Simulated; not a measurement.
## TaNO, one structure, two calculations

Cell: a COD entry whose atoms were relaxed with PBE, the cell held.

```cif
data_TaNO
_symmetry_space_group_name_H-M 'C2/m'
_symmetry_Int_Tables_number 12
_cell_length_a 12.9862
_cell_length_b 3.8909
_cell_length_c 6.7254
_cell_angle_alpha 90.000
_cell_angle_beta 107.413
_cell_angle_gamma 90.000
loop_
_atom_site_label
_atom_site_type_symbol
_atom_site_symmetry_multiplicity
_atom_site_Wyckoff_symbol
_atom_site_fract_x
_atom_site_fract_y
_atom_site_fract_z
Ta1 Ta 4 i 0.6028 0.0000 0.2076
Ta3 Ta 4 i 0.3103 0.0000 0.1948
N5 N 4 i 0.7595 0.0000 0.1482
N7 N 4 i 0.4455 0.0000 0.1367
O9 O 4 i 0.1338 0.0000 0.2110
O11 O 4 i 0.3597 0.0000 0.4933
```

One atom of each set is listed; the run and its k-mesh use a cell of 12 atoms with edges of 6.78, 6.78, 6.73 Å.

First run. Computed with an electronic-structure code: DFT, PBE, plane waves and PAW, scalar-relativistic, 420 eV cutoff, Γ-centred 8×8×5 k-points, Fermi–Dirac smearing 0.02 eV.

| site | V_zz (10²¹ V/m²) | η |
| --- | --- | --- |
| Ta1 | -5.77 | 0.34 |
| Ta3 | 13.72 | 0.16 |
| N5 | -0.54 | 0.34 |
| N7 | -1.91 | 0.80 |
| O9 | -2.76 | 0.84 |
| O11 | 1.24 | 0.57 |

Second run. The same atoms and settings, except that the functional is LDA.

(1) What does the second run give?

Answers

(1) 

| site | V_zz | η | change of V_zz |
| --- | --- | --- | --- |
| Ta1 | -5.97 | 0.42 | -0.20 |
| Ta3 | 13.73 | 0.13 | +0.01 |
| N5 | -0.51 | 0.76 | +0.03 |
| N7 | -2.18 | 0.82 | -0.27 |
| O9 | -2.50 | 0.79 | +0.26 |
| O11 | 0.87 | 0.81 | -0.37 |

The largest change of V_zz is on O11, from 1.24 to 0.87. In per cent, |V_zz| changes by 0 to +3 on Ta, -6 to +14 on N, -30 to -9 on O (all sites that start above 0.5). Where |V_zz| stays above 0.1, η moves most on N5, from 0.34 to 0.76.

Without spin–orbit coupling the gradients at and beside Ta can be off by some per cent, at some sites by more.
For the first run: At this cell the principal stresses reach 5 GPa in size with PBE, which can matter for small gradients. With these PAW files V_zz is typically within 2 to 3 % of all-electron values, but misses above 10 % occur on Ta.
For the second run: At this cell the LDA pressure is -7 GPa, so with LDA the cell would shrink if it were relaxed.

Time and hardware: of two timed runs behind this (inputs of 12 atoms), the shorter needed 17 s of wall time and the longer 31 s, on 4 threads of Intel Xeon 6975P-C (Granite Rapids). Launch command: `dft run input.yaml --threads 4 --pin off --max-ram 8192MiB --backend cpu --events-out ev --progress --plain --runs-dir out`. The hosts were shared, and the program was a development build.
